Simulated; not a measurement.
# Non-collinear states of MnRh (P4/mmm)

```xyz
4
Lattice="2.7789 2.7789 0.0000 0.0000 0.0000 3.5600 2.7789 -2.7789 0.0000" Properties=species:S:1:pos:R:3 pbc="T T T"
Mn    0.0000    0.0000    0.0000
Mn    2.7789    0.0000    0.0000
Rh    1.3895    1.3895    1.7800
Rh    1.3895   -1.3895    1.7800
```

Geometry: a structure as deposited in COD, repeated to hold the magnetic orders; nothing is relaxed.

Functional, mesh and filling: PBE, 8×9×8 k mesh, Fermi–Dirac smearing of 0.05 eV. PAW means the program on its default frozen-core files. Site moments are integrated in spheres about the atoms. Start moments (μB): Mn1 3.3, Mn2 3.3.

The runs use spinors without spin–orbit coupling. In the held states a penalty keeps the direction of every atom that starts with a moment, the untilted ones along z, with sizes free, and the energy is taken at the target. Energies count from the run that starts parallel.

```csv
state,ΔF PAW (meV/atom),"largest moment, PAW (μB)","size of M, PAW (μB/cell)",directions kept
parallel moments on spinors,0.0,?,?,yes
Mn2 tilted by 45° from z and held,-32.2,3.21,6.21,yes
Mn2 tilted by 90° from z and held,-102.2,3.16,4.55,yes
Mn2 tilted by 135° from z and held,-161.6,3.17,2.42,yes
start Mn1↑ Mn2↓ on spinors,-184.6,3.18,0.00,yes
```

**Question.** What belongs in the row "parallel moments on spinors", column "size of M, PAW (μB/cell)"?

**Answer.** 6.91.

**Question.** Fill in "largest moment, PAW (μB)" for the row "parallel moments on spinors".

**Answer.** 3.26.

**Question.** Fit ΔF(θ) = A(1 − cos θ) + B sin²θ to the PAW points, the reversed state at 180° included. How well does a Heisenberg model do?

**Answer.** A = -92.1 and B = -9.9 meV/atom, with a worst miss of 0.6 meV/atom. B is small beside A, so bilinear exchange describes the turn well.

For the state «start Mn1↑ Mn2↓ on spinors», by PAW: Site moments (μB): Mn1 (0.00, 0.00, 3.18); Mn2 (0.00, 0.00, -3.18); Rh3 (0.00, 0.00, 0.00); Rh4 (0.00, 0.00, 0.00). Cell moment 0.00 μB.

The runs typed with the search for lower states off end where their start leads. The magnetic state is the one that this cell and start allow. It needn't be the compound's measured order, which may need a larger cell or be absent.

Cost: 5 timed runs behind this (inputs of 4 atoms) took 34 to 61 s of wall time each (median 57 s), on 2 threads of Intel Xeon Platinum 8375C (Ice Lake). Launch command: `dft run input.yaml --threads 2 --pin off --max-ram 6144MiB --backend cpu --events-out ev --progress --plain --runs-dir out`. The hosts were shared, and the program was a development build.
